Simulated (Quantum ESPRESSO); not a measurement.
An input for Quantum ESPRESSO 7.5 (TlBr):

The input run.py:

```python
import numpy as np
from ase.calculators.espresso import Espresso, EspressoProfile
from ase.io import read

atoms = read('TlBr.cif')

input_data = {
    'control': {'calculation': 'scf', 'prefix': 'pwscf', 'outdir': './tmp', 'tprnfor': True, 'tstress': True, 'disk_io': 'nowf'},
    'system': {'ecutwfc': 62.0, 'nbnd': 16, 'input_dft': 'pbesol', 'occupations': 'smearing', 'smearing': 'fd', 'degauss': 0.00367493, 'nspin': 2, 'noncolin': True},
    'electrons': {'conv_thr': 4e-10, 'electron_maxstep': 100, 'mixing_beta': 0.5},
}
pseudopotentials = {'Tl': 'Tl.upf', 'Br': 'Br.upf'}
profile = EspressoProfile(command='pw.x', pseudo_dir='pseudo')
dft = Espresso(profile=profile, input_data=input_data, pseudopotentials=pseudopotentials, kpts=(7, 7, 7), koffset=(0, 0, 0))
atoms.calc = dft

print(f'energy {atoms.get_potential_energy():.8f} eV')
print('forces (eV/A)')
print(np.round(atoms.get_forces(), 6))
print('stress (eV/A^3, Voigt)')
print(np.round(atoms.get_stress(), 8))
print(f'Fermi level {dft.get_fermi_level():.4f} eV')
```

File TlBr.cif:

```cif
data_TlBr
_cell_length_a 3.98000000
_cell_length_b 3.98000000
_cell_length_c 3.98000000
_cell_angle_alpha 90.00000000
_cell_angle_beta 90.00000000
_cell_angle_gamma 90.00000000
_space_group_name_H-M_alt 'P1'
_space_group_name_Hall 'P 1'
_space_group_IT_number 1
loop_
_space_group_symop_operation_xyz
'x,y,z'
loop_
_atom_site_label
_atom_site_type_symbol
_atom_site_symmetry_multiplicity
_atom_site_Wyckoff_symbol
_atom_site_fract_x
_atom_site_fract_y
_atom_site_fract_z
_atom_site_occupancy
Tl1 Tl 1 a 0.0000000000 0.0000000000 0.0000000000 1
Br1 Br 1 a 0.5000000000 0.5000000000 0.5000000000 1
```

Potentials or basis: PseudoDojo 0.4.1 SR PBE standard.

Launch:

```console
$ OMP_NUM_THREADS=1 python run.py
```

**Question.** How does this run end?

**Answer.** The run stopped without a result. It printed:

Output:

```text
subprocess.CalledProcessError: Command '['pw.x', '-in', 'espresso.pwi']' returned non-zero exit status 1.
```

espresso.pwo:

```text
This program is part of the open-source Quantum ESPRESSO suite
     for quantum simulation of materials; please cite
         "P. Giannozzi et al., J. Phys.:Condens. Matter 21 395502 (2009);
         "P. Giannozzi et al., J. Phys.:Condens. Matter 29 465901 (2017);
         "P. Giannozzi et al., J. Chem. Phys. 152 154105 (2020);
     in publications or presentations arising from this work. More details at

Warning: card &CELL ignored
Warning: card &FCP ignored
Warning: card &RISM ignored

 %%%%%%%%%%%%%%%%%%%%%%%%%%%%%%%%%%%%%%%%%%%%%%%%%%%%%%%%%%%%%%%%%%%%%%%%%%%%%%
     Error in routine iosys (1):
     noncolin .and. nspin==2 are conflicting flags
 %%%%%%%%%%%%%%%%%%%%%%%%%%%%%%%%%%%%%%%%%%%%%%%%%%%%%%%%%%%%%%%%%%%%%%%%%%%%%%

     stopping ...
```

The PBEsol single point behind this (2 atoms in its input) lasted 0.69 s of wall time on one thread of AMD EPYC 7B13 (Zen 3). The host was shared with other jobs, which can slow a run.
